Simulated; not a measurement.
The system is LaSb.

```xyz
2
Lattice="0.0000 3.2450 3.2450 3.2450 0.0000 3.2450 3.2450 3.2450 0.0000" Properties=species:S:1:pos:R:3 pbc="T T T"
La    0.0000    0.0000    0.0000
Sb    3.2450    3.2450    3.2450
```

Base run:

* Program: an electronic-structure code
* Functional: PBEsol
* Potentials or basis: all-electron LAPW, non-relativistic
* Cutoff: 161 eV
* Density cutoff: 644 eV
* Basis error allowed: 0.001 eV/atom
* k mesh: 7 × 7 × 7
* Occupations: fermi-dirac, width 0.05 eV
* Spin: no spin polarisation

Its results: pressure 0.9 GPa.

Problem. The run is repeated on the same cell with these changes: potentials or basis from all-electron LAPW, non-relativistic to all-electron LAPW, scalar-relativistic. What comes out?

Solution. Pressure -0.9 GPa.

Caveats: relativity is left out, which matters for the heavier elements (some runs).

Not every run made on this cell is shown here.

Of two timed runs behind this (PBEsol band structure; inputs of 2 atoms), the shorter needed 7.3 s of wall time and the longer 18 s, on 2 threads of Arm Neoverse V1 or Intel Xeon Platinum 8175M (Skylake/Cascade Lake). The hosts were shared, and the program was a development build.
